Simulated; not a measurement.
LaCoO3: band structure with r2SCAN

LaCoO3:

```
La Co O
1.0
     2.71067    1.56500    4.32848
    -2.71067    1.56500    4.32848
     0.00000   -3.13001    4.32848
La Co O
2 2 6
Direct
  0.75000 0.75000 0.75000
  0.25000 0.25000 0.25000
  0.50000 0.50000 0.50000
  0.00000 0.00000 0.00000
  0.69785 0.25000 0.80215
  0.25000 0.80215 0.69785
  0.80215 0.69785 0.25000
  0.30215 0.75000 0.19785
  0.75000 0.19785 0.30215
  0.19785 0.30215 0.75000
```

```yaml
Program: an electronic-structure code
Task: band structure
Functional: r2SCAN
Potentials_or_basis: built-in PAW
Cutoff: "500 eV (not typed: the program's choice for these potentials)"
k_mesh: 6 × 6 × 6
Occupations: fermi-dirac, width 0.05 eV
Spin: collinear spin, ferromagnetic start
Starting_moments: "[0.0, 0.0, 2.0, 2.0, 0.0, 0.0, 0.0, 0.0, 0.0, 0.0] μB"
Path: "[[\"G\", \"L\", \"B1\"], [\"B\", \"Z\", \"G\", \"X\"], [\"Q\", \"F\", \"P1\", \"Z\"], [\"L\", \"P\"]]"
Points_for_each_segment_of_the_path: 10
```

```
Pressure                : 1.8 GPa
Band gap on the k mesh  : 0.65 eV, direct
Band gap along the path : 0.65 eV, direct
Net moment              : 0.00 μB per cell
Absolute moment         : 1.90 μB per cell
Site moments            : La -0.00; Co +0.02; O +0.00, -0.02 μB
```

Stress tensor (GPa, compression positive):
```
 1.66  0.08 -0.20
 0.08  1.57 -0.11
-0.20 -0.11  2.11
```

Levels at the corners of the path, in eV from the valence-band top:
Spin up:
| point | band 43 | band 44 | band 45 | band 46 | band 47 | band 48 | band 49 | band 50 |
| --- | --- | --- | --- | --- | --- | --- | --- | --- |
| Γ | -1.11 | -0.96 | -0.52 | -0.03 | 0.90 | 1.20 | 3.63 | 3.92 |
| L | -0.68 | -0.68 | -0.49 | -0.49 | 2.22 | 2.22 | 2.29 | 2.29 |
| B1 | -0.76 | -0.76 | -0.47 | -0.47 | 1.23 | 1.23 | 2.91 | 2.91 |
| B | -0.82 | -0.67 | -0.56 | -0.33 | 1.23 | 1.35 | 2.87 | 3.05 |
| Z | -0.60 | -0.60 | -0.51 | -0.51 | 2.10 | 2.10 | 2.28 | 2.28 |
| Γ | -1.11 | -0.96 | -0.52 | -0.03 | 0.90 | 1.20 | 3.63 | 3.92 |
| X | -0.73 | -0.59 | -0.56 | -0.40 | 1.25 | 1.34 | 2.56 | 3.25 |
| Q | -0.73 | -0.59 | -0.56 | -0.40 | 1.25 | 1.34 | 2.56 | 3.25 |
| F | -0.68 | -0.52 | -0.50 | -0.35 | 0.95 | 1.39 | 2.29 | 3.69 |
| P1 | -0.73 | -0.63 | -0.56 | -0.39 | 1.23 | 1.34 | 2.60 | 3.21 |
| Z | -0.60 | -0.60 | -0.51 | -0.51 | 2.10 | 2.10 | 2.28 | 2.28 |
| L | -0.68 | -0.68 | -0.49 | -0.49 | 2.22 | 2.22 | 2.29 | 2.29 |
| P | -0.79 | -0.58 | -0.56 | -0.32 | 1.19 | 1.43 | 2.50 | 3.41 |
Spin down:
| point | band 42 | band 43 | band 44 | band 45 | band 46 | band 47 | band 48 | band 49 | band 50 | band 51 |
| --- | --- | --- | --- | --- | --- | --- | --- | --- | --- | --- |
| Γ | -1.33 | -1.12 | -0.77 | -0.23 | 0.00 | 0.65 | 1.15 | 3.80 | 3.92 | 3.92 |
| L | -0.88 | -0.82 | -0.82 | -0.52 | -0.52 | 2.30 | 2.30 | 2.47 | 2.47 | 4.46 |
| B1 | -0.99 | -0.70 | -0.70 | -0.52 | -0.52 | 1.31 | 1.31 | 3.10 | 3.10 | 4.50 |
| B | -0.83 | -0.74 | -0.58 | -0.46 | -0.40 | 1.12 | 1.29 | 2.96 | 3.14 | 4.50 |
| Z | -0.80 | -0.74 | -0.74 | -0.51 | -0.51 | 2.23 | 2.23 | 2.39 | 2.39 | 4.56 |
| Γ | -1.33 | -1.12 | -0.77 | -0.23 | 0.00 | 0.65 | 1.15 | 3.80 | 3.92 | 3.92 |
| X | -0.78 | -0.71 | -0.62 | -0.52 | -0.41 | 1.23 | 1.40 | 2.59 | 3.54 | 4.47 |
| Q | -0.78 | -0.71 | -0.62 | -0.52 | -0.41 | 1.23 | 1.40 | 2.59 | 3.54 | 4.47 |
| F | -0.87 | -0.65 | -0.54 | -0.45 | -0.38 | 0.72 | 1.45 | 2.32 | 4.03 | 4.46 |
| P1 | -0.78 | -0.70 | -0.62 | -0.54 | -0.40 | 1.21 | 1.39 | 2.63 | 3.49 | 4.49 |
| Z | -0.80 | -0.74 | -0.74 | -0.51 | -0.51 | 2.23 | 2.23 | 2.39 | 2.39 | 4.56 |
| L | -0.88 | -0.82 | -0.82 | -0.52 | -0.52 | 2.30 | 2.30 | 2.47 | 2.47 | 4.46 |
| P | -0.80 | -0.70 | -0.58 | -0.43 | -0.42 | 1.21 | 1.28 | 2.73 | 3.29 | 4.49 |

It took 16 min on 4 threads of Intel(R) Xeon(R) Processor @ 2.70GHz, on a shared host, peak memory 5.3 GiB.

Caveat: the magnetic or orbital state may not be the lowest; spin-orbit coupling is left out, which moves the levels of the heavy elements; the PAW data sets come from PBE, with cores solved anew for the run's functional, which leaves a small shift of forces and pressure; the starting moments weren't kept. r2SCAN opens gaps a little over a GGA but as a rule still falls short of measured ones.
